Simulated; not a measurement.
TePt:

```
Pt Te
1.0
     1.98157    1.14406    6.66103
    -1.98157    1.14406    6.66103
     0.00000   -2.28812    6.66103
Pt Te
2 2
Cartesian
  0.0000 0.0000 2.5911
  0.0000 0.0000 17.3920
  0.0000 0.0000 8.0332
  0.0000 0.0000 11.9499
```

Base run:

* Program: an electronic-structure code
* Functional: r2SCAN
* Potentials or basis: all-electron LAPW, scalar-relativistic
* Cutoff: 288 eV (chosen from the basis error)
* Basis error allowed: 0.002 eV/atom
* k mesh: 8 × 8 × 8
* Occupations: fermi-dirac, width 0.05 eV
* Spin: no spin polarisation

Its results: pressure 2.6 GPa; largest force 0.118 eV/Å.

Problem. The run is repeated on the same cell with these changes: functional from r2SCAN to LDA. What comes out?

Solution. Pressure -2.8 GPa; largest force 0.213 eV/Å.

Run times: of two timed runs behind this (inputs of 4 atoms), the shorter took 58 s of wall time and the longer 61 s, on 2 threads of AMD EPYC 7R13 (Zen 3). The hosts were shared, and the program was a development build.
